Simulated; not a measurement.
Put Al3Cu2 in Pmmm (No. 47): Al on 2s and 1c; Cu on 1a and 1g.

Theory: DFT PBE, scalar-relativistic, plane waves, PAW. Cutoff 420 eV, Γ-centred mesh, Gaussian smearing, no spin polarisation.

The zero of energy is the elements' standard structures at the same level; no fitted shifts are applied.

Task: Predict the relaxed structure.

Result:

Space group Pmmm (No. 47). a = 4.484 Å, b = 4.684 Å, c = 5.096 Å, α = 90.00°, β = 90.00°, γ = 90.00°
```
atom  site  symmetry       x       y       z
  Al    2s       mm2  0.5000  0.0000  0.2470
  Al    1c       mmm  0.0000  0.0000  0.5000
  Cu    1a       mmm  0.0000  0.0000  0.0000
  Cu    1g       mmm  0.0000  0.5000  0.5000
```

Al on a site of symmetry mm2 has 4 Al at 2.52–2.59 Å and 2 Cu at 2.57 Å; Al on a site of symmetry mmm is surrounded by 2 Cu at 2.34 Å, 2 Cu at 2.55 Å and 4 Al at 2.59 Å; Cu on its first site has 6 Al at 2.55–2.57 Å; around Cu on its second site lie 2 Al at 2.34 Å. Another local minimum with the same sites may exist.

Task: And its energy and gap?

Result: The formation energy is +0.47 eV/atom and the gap on the 8×8×8 mesh of the 5-atom cell is 0 eV (a metal). It can't be a ground state, since the elements alone are lower.

The last run used Gaussian smearing of 0.10 eV. A structure relaxed within its symmetry needn't be a true minimum. Another cell of Al3Cu2 relaxed alike, in P-3m1 (a Materials Project cell), lies 0.63 eV/atom lower, so this cell isn't the stable form at this level.

Wall time of the runs with 5 atoms in the input, where recorded: PBE single point, 3.6 s; PBE cell relaxation (3 runs), 58 to 82 s each. They ran on one thread of Intel Xeon Platinum 8488C (Sapphire Rapids). Launch command: `dft run input.yaml --threads 1 --pin off --max-ram 2560MiB --backend cpu --events-out ev --progress --plain --runs-dir out`. This isn't a like-for-like benchmark. The hosts were shared with other jobs. The program was a development build.
